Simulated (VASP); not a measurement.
LiO2:

```
CELL_PARAMETERS angstrom
0.00000 2.34450 2.34450
2.34450 0.00000 2.34450
2.34450 2.34450 0.00000
ATOMIC_POSITIONS crystal
Li 0.00000 0.00000 0.00000
O 0.25000 0.25000 0.25000
O 0.75000 0.75000 0.75000
```

| Property | Result |
| --- | --- |
| Program | VASP 6.6.1 |
| Task | relaxation of cell and atoms |
| Functional | PBE |
| Potentials or basis | VASP PAW PBE potentials, release 64 (Li_sv, O) |
| Cutoff | 600 eV |
| k mesh | 16 × 16 × 16 |
| Occupations | gaussian, width 0.1 eV |
| Spin | no spin polarisation |

At the start: pressure -3.4 GPa; volume 8.59 Å³/atom.

Problem. How do energy, volume and symmetry change on relaxing?

Solution. Over 3 steps the energy falls by 3.6 meV/atom and the volume is 8.27 Å³/atom (-3.8 %); space group Fm-3m (No. 225, to 0.05 Å).

Step by step:
```csv
step,energy change (eV),largest force (eV/Å),pressure (GPa),volume (Å³)
1,0.0000,0.0000,-3.36,25.77
2,-0.0095,0.0000,-1.17,25.11
3,-0.0107,0.0000,-0.03,24.80
```

Final structure:
```yaml
crystal:
  lattice:
    - [0.00000, 2.31446, 2.31446]
    - [2.31446, 0.00000, 2.31446]
    - [2.31446, 2.31446, 0.00000]
  atoms:
    - { symbol: Li, position: [0.00000, 0.00000, 0.00000] }
    - { symbol: O, position: [0.25000, 0.25000, 0.25000] }
    - { symbol: O, position: [0.75000, 0.75000, 0.75000] }
```

Caveat: the cutoff is under 1.25 times the usual one of these potentials, so pressure, stress and relaxed cells hold a basis-set (Pulay) error; an odd number of electrons without spin polarisation forces a metal; a magnetic or distorted state may lie lower.

Timing: the PBE cell relaxation behind this (3 atoms in its input) took 48 s on one MPI rank of Intel Xeon 6975P-C (Granite Rapids). The command was `mpirun -np 1 vasp_std > vasp.out`. The host was shared with other jobs, which can slow a run.
